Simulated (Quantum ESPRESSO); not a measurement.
# HfS2 (P-3m1) in Quantum ESPRESSO: notebook

The runs below take HfS2 through band structure, single point, equation of state, with PBE.

All numbers are computed with Quantum ESPRESSO 7.5; they aren't measurements. Logs are shortened: lines on timing, memory, paths and dates and some standing lists are left out, and cuts for length are marked.

**The experiment to reproduce.**

From “Stress-Tuned Optical Transitions in Layered 1T-MX2 (M= Hf, Zr, Sn; X= S, Se) Crystals”, 2022, arxiv:2210.12074, for a bulk crystal of HfS2: band gap 1.96 eV (indirect).

The results are compared with them further down.

## (1) The crystal as given

It takes space group P-3m1 (No. 164, trigonal). The conventional cell has a = 3.640 Å, b = 3.640 Å, c = 6.056 Å, α = 90.00°, β = 90.00°, γ = 120.00°. Around Hf (site symmetry -3m) lie 6 S at 2.54 Å. Around S (site symmetry 3m) lie 3 Hf at 2.54 Å.

The cell is a database's computed one.

## (2) Band structure, PBE

Contents of pw.in:

```
&CONTROL
  calculation = 'scf'
  prefix = 'pwscf'
  outdir = './tmp'
  pseudo_dir = './pseudo'
  tprnfor = .true.
  tstress = .true.
  disk_io = 'low'
/
&SYSTEM
  ibrav = 0
  A = 3.63966418
  nat = 3
  ntyp = 2
  ecutwfc = 132
  nbnd = 27
  occupations = 'smearing'
  smearing = 'fd'
  degauss = 0.00367493
/
&ELECTRONS
  conv_thr = 6d-10
  electron_maxstep = 120
  mixing_beta = 0.5
/
ATOMIC_SPECIES
Hf   178.4900 Hf.upf
S     32.0600 S.upf
CELL_PARAMETERS alat
   1.0000000000    0.0000000000    0.0000000000
  -0.5000000000    0.8660254038    0.0000000000
   0.0000000000    0.0000000000    1.6637695596
ATOMIC_POSITIONS alat
Hf     0.0000000000    0.0000000000    0.0000000000
S     -0.0000000001    0.5773502692    0.3927293938
S      0.5000000000    0.2886751346    1.2710401658
K_POINTS automatic
8 8 5 0 0 0
```

Contents of pp_density.in:

```
&INPUTPP
  prefix = 'pwscf'
  outdir = './tmp'
  filplot = 'density.dat'
  plot_num = 0
/
&PLOT
  nfile = 1
  filepp(1) = 'density.dat'
  iflag = 3
  output_format = 6
  fileout = 'density.cube'
/
```

Contents of pp_potential.in:

```
&INPUTPP
  prefix = 'pwscf'
  outdir = './tmp'
  filplot = 'potential.dat'
  plot_num = 11
/
&PLOT
  nfile = 1
  filepp(1) = 'potential.dat'
  iflag = 3
  output_format = 6
  fileout = 'potential.cube'
/
```

Contents of pp_elf.in:

```
&INPUTPP
  prefix = 'pwscf'
  outdir = './tmp'
  filplot = 'elf.dat'
  plot_num = 8
/
&PLOT
  nfile = 1
  filepp(1) = 'elf.dat'
  iflag = 3
  output_format = 6
  fileout = 'elf.cube'
/
```

Contents of bands.in:

```
&CONTROL
  calculation = 'bands'
  prefix = 'pwscf'
  outdir = './tmp'
  pseudo_dir = './pseudo'
  disk_io = 'low'
  verbosity = 'high'
/
&SYSTEM
  ibrav = 0
  A = 3.63966418
  nat = 3
  ntyp = 2
  ecutwfc = 132
  nbnd = 27
  occupations = 'smearing'
  smearing = 'fd'
  degauss = 0.00367493
/
&ELECTRONS
  conv_thr = 1d-08
  electron_maxstep = 120
  mixing_beta = 0.5
  diago_full_acc = .true.
/
ATOMIC_SPECIES
Hf   178.4900 Hf.upf
S     32.0600 S.upf
CELL_PARAMETERS alat
   1.0000000000    0.0000000000    0.0000000000
  -0.5000000000    0.8660254038    0.0000000000
   0.0000000000    0.0000000000    1.6637695596
ATOMIC_POSITIONS alat
Hf     0.0000000000    0.0000000000    0.0000000000
S     -0.0000000001    0.5773502692    0.3927293938
S      0.5000000000    0.2886751346    1.2710401658
K_POINTS crystal
60
 0.0000000000  0.0000000000  0.0000000000 1
 0.0625000000  0.0000000000  0.0000000000 1
 0.1250000000  0.0000000000  0.0000000000 1
 0.1875000000  0.0000000000  0.0000000000 1
 0.2500000000  0.0000000000  0.0000000000 1
 0.3125000000  0.0000000000  0.0000000000 1
 0.3750000000  0.0000000000  0.0000000000 1
 0.4375000000  0.0000000000  0.0000000000 1
 0.5000000000  0.0000000000  0.0000000000 1
 0.4583333333  0.0833333333  0.0000000000 1
 0.4166666667  0.1666666667  0.0000000000 1
 0.3750000000  0.2500000000  0.0000000000 1
 0.3333333333  0.3333333333  0.0000000000 1
 0.2962962963  0.2962962963  0.0000000000 1
 0.2592592593  0.2592592593  0.0000000000 1
 0.2222222222  0.2222222222  0.0000000000 1
 0.1851851852  0.1851851852  0.0000000000 1
 0.1481481481  0.1481481481  0.0000000000 1
 0.1111111111  0.1111111111  0.0000000000 1
 0.0740740741  0.0740740741  0.0000000000 1
 0.0370370370  0.0370370370  0.0000000000 1
 0.0000000000  0.0000000000  0.0000000000 1
 0.0000000000  0.0000000000  0.1250000000 1
 0.0000000000  0.0000000000  0.2500000000 1
 0.0000000000  0.0000000000  0.3750000000 1
 0.0000000000  0.0000000000  0.5000000000 1
 0.0625000000  0.0000000000  0.5000000000 1
 0.1250000000  0.0000000000  0.5000000000 1
 0.1875000000  0.0000000000  0.5000000000 1
 0.2500000000  0.0000000000  0.5000000000 1
 0.3125000000  0.0000000000  0.5000000000 1
 0.3750000000  0.0000000000  0.5000000000 1
 0.4375000000  0.0000000000  0.5000000000 1
 0.5000000000  0.0000000000  0.5000000000 1
 0.4666666667  0.0666666667  0.5000000000 1
 0.4333333333  0.1333333333  0.5000000000 1
 0.4000000000  0.2000000000  0.5000000000 1
 0.3666666667  0.2666666667  0.5000000000 1
 0.3333333333  0.3333333333  0.5000000000 1
 0.3030303030  0.3030303030  0.5000000000 1
 0.2727272727  0.2727272727  0.5000000000 1
 0.2424242424  0.2424242424  0.5000000000 1
 0.2121212121  0.2121212121  0.5000000000 1
 0.1818181818  0.1818181818  0.5000000000 1
 0.1515151515  0.1515151515  0.5000000000 1
 0.1212121212  0.1212121212  0.5000000000 1
 0.0909090909  0.0909090909  0.5000000000 1
 0.0606060606  0.0606060606  0.5000000000 1
 0.0303030303  0.0303030303  0.5000000000 1
 0.0000000000  0.0000000000  0.5000000000 1
 0.5000000000  0.0000000000  0.5000000000 1
 0.5000000000  0.0000000000  0.3750000000 1
 0.5000000000  0.0000000000  0.2500000000 1
 0.5000000000  0.0000000000  0.1250000000 1
 0.5000000000  0.0000000000  0.0000000000 1
 0.3333333333  0.3333333333  0.0000000000 1
 0.3333333333  0.3333333333  0.1250000000 1
 0.3333333333  0.3333333333  0.2500000000 1
 0.3333333333  0.3333333333  0.3750000000 1
 0.3333333333  0.3333333333  0.5000000000 1
```

Potentials or basis: PseudoDojo 0.5 SR PBE stringent.

Started as:

```sh
> OMP_NUM_THREADS=1 pw.x -in pw.in > pw.out
> OMP_NUM_THREADS=1 pp.x -in pp_density.in > pp_density.out
> OMP_NUM_THREADS=1 pp.x -in pp_potential.in > pp_potential.out
> OMP_NUM_THREADS=1 pp.x -in pp_elf.in > pp_elf.out
> OMP_NUM_THREADS=1 pw.x -in bands.in > bands.out
```

pw.out:

```text
This program is part of the open-source Quantum ESPRESSO suite
     for quantum simulation of materials; please cite
         "P. Giannozzi et al., J. Phys.:Condens. Matter 21 395502 (2009);
         "P. Giannozzi et al., J. Phys.:Condens. Matter 29 465901 (2017);
         "P. Giannozzi et al., J. Chem. Phys. 152 154105 (2020);
     in publications or presentations arising from this work. More details at

     Message from routine setup:
     using ibrav=0 with symmetry is DISCOURAGED, use correct ibrav instead

     G-vector sticks info
     --------------------
     sticks:   dense  smooth     PW     G-vecs:    dense   smooth      PW
     Sum        1723    1723    475                96077    96077   14055

     Using Slab Decomposition

     bravais-lattice index     =            0
     lattice parameter (alat)  =       6.8780  a.u.
     unit-cell volume          =     468.8181 (a.u.)^3
     number of atoms/cell      =            3
     number of atomic types    =            2
     number of electrons       =        38.00
     number of Kohn-Sham states=           27
     kinetic-energy cutoff     =     132.0000  Ry
     charge density cutoff     =     528.0000  Ry
     scf convergence threshold =      6.0E-10
     mixing beta               =       0.5000
     number of iterations used =            8  plain     mixing
     Exchange-correlation= PBE
                           (   1   4   3   4   0   0   0)

     celldm(1)=   6.877968  celldm(2)=   0.000000  celldm(3)=   0.000000
     celldm(4)=   0.000000  celldm(5)=   0.000000  celldm(6)=   0.000000

     crystal axes: (cart. coord. in units of alat)
               a(1) = (   1.000000   0.000000   0.000000 )
               a(2) = (  -0.500000   0.866025   0.000000 )
               a(3) = (   0.000000   0.000000   1.663770 )

     reciprocal axes: (cart. coord. in units 2 pi/alat)
               b(1) = (  1.000000  0.577350 -0.000000 )
               b(2) = (  0.000000  1.154701  0.000000 )
               b(3) = (  0.000000 -0.000000  0.601045 )

     PseudoPot. # 1 for Hf read from file:
     Hf.upf
     Pseudo is Norm-conserving + core correction, Zval = 26.0
     Generated using ONCVPSP code by D. R. Hamann
     Using radial grid of 1656 points,  8 beta functions with:
                l(1) =   0
                l(2) =   0
                l(3) =   1
                l(4) =   1
                l(5) =   2
                l(6) =   2
                l(7) =   3
                l(8) =   3

     PseudoPot. # 2 for S  read from file:
     S.upf
     Pseudo is Norm-conserving + core correction, Zval =  6.0
     Generated using ONCVPSP code by D. R. Hamann
     Using radial grid of 1148 points,  6 beta functions with:
                l(1) =   0
                l(2) =   0
                l(3) =   1
                l(4) =   1
                l(5) =   2
                l(6) =   2

     atomic species   valence    mass     pseudopotential
     Hf               26.00   178.49000     Hf( 1.00)
     S                 6.00    32.06000     S ( 1.00)

     12 Sym. Ops., with inversion, found

   Cartesian axes

     site n.     atom                  positions (alat units)
         1        Hf     tau(   1) = (   0.0000000   0.0000000   0.0000000  )
         2        S      tau(   2) = (  -0.0000000   0.5773503   0.3927294  )
         3        S      tau(   3) = (   0.5000000   0.2886751   1.2710402  )

     number of k points=    40  Fermi-Dirac smearing, width (Ry)=  0.0037
                       cart. coord. in units 2pi/alat
        k(    1) = (   0.0000000   0.0000000   0.0000000), wk =   0.0062500
        k(    2) = (   0.0000000   0.0000000   0.1202090), wk =   0.0125000
        k(    3) = (   0.0000000   0.0000000   0.2404179), wk =   0.0125000
        k(    4) = (   0.0000000   0.1443376   0.0000000), wk =   0.0375000
        k(    5) = (   0.0000000   0.1443376   0.1202090), wk =   0.0375000
        k(    6) = (   0.0000000   0.1443376   0.2404179), wk =   0.0375000
[... 32 lines left out ...]
        k(   39) = (  -0.1250000   0.5051815  -0.1202090), wk =   0.0750000
        k(   40) = (  -0.1250000   0.5051815  -0.2404179), wk =   0.0750000

     Dense  grid:    96077 G-vectors     FFT dimensions: (  54,  54,  90)

     Initial potential from superposition of free atoms

     starting charge      37.9981, renormalised to      38.0000
     Starting wfcs are   25 randomized atomic wfcs +    2 random wfcs

     Self-consistent Calculation

     iteration #  1     ecut=   132.00 Ry     beta= 0.50
     Davidson diagonalization with overlap
     ethr =  1.00E-02,  avg # of iterations =  4.5

     Threshold (ethr) on eigenvalues was too large:
     Diagonalizing with lowered threshold

     Davidson diagonalization with overlap
     ethr =  5.74E-04,  avg # of iterations =  1.5

     total energy              =    -612.52527374 Ry
     estimated scf accuracy    <       0.22109034 Ry

     iteration #  2     ecut=   132.00 Ry     beta= 0.50
     Davidson diagonalization with overlap
     ethr =  5.82E-04,  avg # of iterations =  2.6

     total energy              =    -612.56233216 Ry
     estimated scf accuracy    <       0.07079384 Ry

     iteration #  3     ecut=   132.00 Ry     beta= 0.50
     Davidson diagonalization with overlap
     ethr =  1.86E-04,  avg # of iterations =  2.5

     total energy              =    -612.58035151 Ry
     estimated scf accuracy    <       0.01557165 Ry
[... 33 lines left out ...]
     total energy              =    -612.58260068 Ry
     estimated scf accuracy    <       0.00000003 Ry

     iteration #  9     ecut=   132.00 Ry     beta= 0.50
     Davidson diagonalization with overlap
     ethr =  8.71E-11,  avg # of iterations =  2.0

     total energy              =    -612.58260069 Ry
     estimated scf accuracy    <          4.3E-09 Ry

     iteration # 10     ecut=   132.00 Ry     beta= 0.50
     Davidson diagonalization with overlap
     ethr =  1.14E-11,  avg # of iterations =  2.0

     End of self-consistent calculation

          k = 0.0000 0.0000 0.0000 ( 12041 PWs)   bands (ev):

   -53.8344 -22.4807 -22.3640 -22.3640  -4.8087  -3.8311  -3.6887  -3.6435
    -3.6435  -3.6271  -3.6271  -3.6161  -2.9478   3.6462   5.4356   5.4356
     8.1391   8.1620   8.1620  10.2182  10.2182  10.8982  13.7072  13.7725
    13.7725  14.0827  17.7727

          k = 0.0000 0.0000 0.1202 ( 12030 PWs)   bands (ev):

   -53.8344 -22.4808 -22.3640 -22.3640  -4.7599  -3.8476  -3.6888  -3.6435
    -3.6435  -3.6271  -3.6271  -3.6161  -3.0221   3.8939   5.4444   5.4444
     7.6249   8.1311   8.1311  10.2080  10.2080  11.0276  13.8753  13.8753
    14.0926  14.2984  17.8262

          k = 0.0000 0.0000 0.2404 ( 12006 PWs)   bands (ev):

   -53.8344 -22.4809 -22.3640 -22.3640  -4.6679  -3.8862  -3.6889  -3.6435
    -3.6435  -3.6271  -3.6271  -3.6161  -3.1405   4.4180   5.4589   5.4589
     6.7797   8.0818   8.0818  10.1913  10.1913  11.1367  14.0532  14.0532
    14.3586  15.2880  17.5702
[... 248 lines left out ...]
   -53.8282 -22.5382 -22.4434 -22.4225  -3.7938  -3.6940  -3.6783  -3.6536
    -3.6470  -3.6372  -3.6100  -3.4236  -3.0487   3.6932   4.9668   5.7456
     5.9502   6.3644   6.7203  10.1068  11.8878  12.2434  13.8877  14.8094
    15.5920  16.1081  17.6000

          k =-0.1250 0.5052-0.2404 ( 12007 PWs)   bands (ev):

   -53.8282 -22.5382 -22.4435 -22.4225  -3.7850  -3.7044  -3.6790  -3.6534
    -3.6470  -3.6371  -3.6100  -3.4482  -3.0133   3.6384   4.7838   5.6998
     6.0113   6.5061   7.0179   9.9802  11.8848  12.2586  13.8369  14.7977
    15.3972  15.5162  17.2811

     the Fermi energy is     8.7960 ev

!    total energy              =    -612.58260069 Ry
     estimated scf accuracy    <          3.9E-10 Ry
     smearing contrib. (-TS)   =      -0.00000003 Ry
     internal energy E=F+TS    =    -612.58260066 Ry

     The total energy is F=E-TS. E is the sum of the following terms:
     one-electron contribution =    -539.61815789 Ry
     hartree contribution      =     300.31435584 Ry
     xc contribution           =     -94.25556921 Ry
     ewald contribution        =    -279.02322940 Ry

     convergence has been achieved in  10 iterations

     Forces acting on atoms (cartesian axes, Ry/au):

     atom    1 type  1   force =     0.00000000   -0.00000000    0.00000000
     atom    2 type  2   force =    -0.00000000    0.00000000    0.00804338
     atom    3 type  2   force =     0.00000000   -0.00000000   -0.00804338

     Total force =     0.011375     Total SCF correction =     0.000054

     Computing stress (Cartesian axis) and pressure

          total   stress  (Ry/bohr**3)                   (kbar)     P=       17.68
   0.00010046  -0.00000000   0.00000000           14.78       -0.00        0.00
  -0.00000000   0.00010046   0.00000000           -0.00       14.78        0.00
   0.00000000   0.00000000   0.00015974            0.00        0.00       23.50

=------------------------------------------------------------------------------=
   JOB DONE.
=------------------------------------------------------------------------------=
```

It took 9.4 min on 1 thread of Arm Neoverse V1, shared host; peak memory 0.39 GiB.

Results:

| Item | Value |
| --- | --- |
| Free energy | -8334.6109 eV |
| Pressure | 1.8 GPa |
| Largest force | 0.207 eV/Å |
| Band gap on the k mesh | 1.20 eV, indirect (least direct gap 1.92 eV) |
| Band gap along the path | 1.18 eV, indirect (least direct gap 1.98 eV) |

Forces on the atoms (eV/Å):
```
Hf   0.000  0.000  0.000
S    0.000  0.000  0.207
S    0.000  0.000 -0.207
```

Levels at the corners of the path, in eV from the valence-band top:
```tsv
point	band 17	band 18	band 19	band 20	band 21	band 22
Γ	-0.06	-0.03	-0.03	2.02	2.02	2.70
M	-2.39	-1.75	-1.24	1.32	4.06	4.07
K	-2.03	-2.03	-1.63	2.62	3.74	3.74
Γ	-0.06	-0.03	-0.03	2.02	2.02	2.70
A	-1.58	-0.12	-0.12	1.99	1.99	2.95
L	-2.28	-1.06	-0.91	1.18	4.05	4.11
H	-2.03	-1.76	-1.76	2.78	3.45	3.45
A	-1.58	-0.12	-0.12	1.99	1.99	2.95
L	-2.28	-1.06	-0.91	1.18	4.05	4.11
M	-2.39	-1.75	-1.24	1.32	4.06	4.07
K	-2.03	-2.03	-1.63	2.62	3.74	3.74
H	-2.03	-1.76	-1.76	2.78	3.45	3.45
```

Caveat: some levels on the path didn't converge; spin-orbit coupling is left out, which moves the levels of the heavy elements; this functional lacks dispersion, which binds the layers, so the pressure and a relaxed spacing across them are unreliable.

(Part 1 of 2 ends here.)
